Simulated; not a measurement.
Runs of the program on NiI2. It takes space group R-3m (No. 166, trigonal). Conventional cell: a = 3.892 Å, b = 3.892 Å, c = 19.634 Å, α = 90.00°, β = 90.00°, γ = 120.00°. I (site symmetry 3m) has 3 Ni at 2.78 Å as nearest neighbours. Around Ni (site symmetry -3m) lie 6 I at 2.78 Å.

```csv
spin,fixed moment (μB),k mesh,gap on the mesh (eV),pressure (GPa),moment (μB),largest force (eV/Å)
"collinear, ferromagnetic start",0.2,7 × 7 × 7,-,-2.4,0.20,0.85
"collinear, ferromagnetic start",1.2,7 × 7 × 7,-,(b),1.20,0.79
"collinear, ferromagnetic start",0.8,7 × 7 × 7,-,-2.0,0.80,0.81
"collinear, ferromagnetic start",1.0,7 × 7 × 7,-,-1.8,1.00,0.80
"collinear, ferromagnetic start",1.5,7 × 7 × 7,-,(a),1.50,0.78
"collinear, ferromagnetic start",2.0,7 × 7 × 7,-,-0.1,2.00,0.81
"collinear, ferromagnetic start",-,8 × 8 × 8,none,-0.2,1.96,0.80
off,-,8 × 8 × 8,none,-2.4,-,0.84
```

Alike in all rows: task single point; level PBE; potentials or basis built-in PAW; cell as given; cutoff (eV) 420; smearing fermi-dirac 0.05 eV.

Problem. Fill in the values left out.

Solution. (a) -1.1; (b) -1.5.

Caveats: the total moment is fixed, so each spin has its own Fermi level (some runs); the thresholds are loose for stress (some runs); semilocal functionals often make such compounds metallic where correlation or magnetic order opens a gap, which also shifts bond lengths (some runs).

A k mesh can miss the band edges, and the runs leave out spin-orbit coupling on I.

A gap of «none» marks a metal or a gap under the smearing width.

Run times: 8 timed runs behind this (PBE single point; inputs of 3 atoms) took 5.6 to 22 s of wall time each (median 9.8 s), on 2 threads of Arm Neoverse V1 or Arm Neoverse V2. Launch command: `dft run input.yaml --threads 2 --pin off --max-ram 5632MiB --backend cpu --events-out ev --progress --plain --runs-dir out`. The hosts were shared, so the times are rough. The program was a development build.
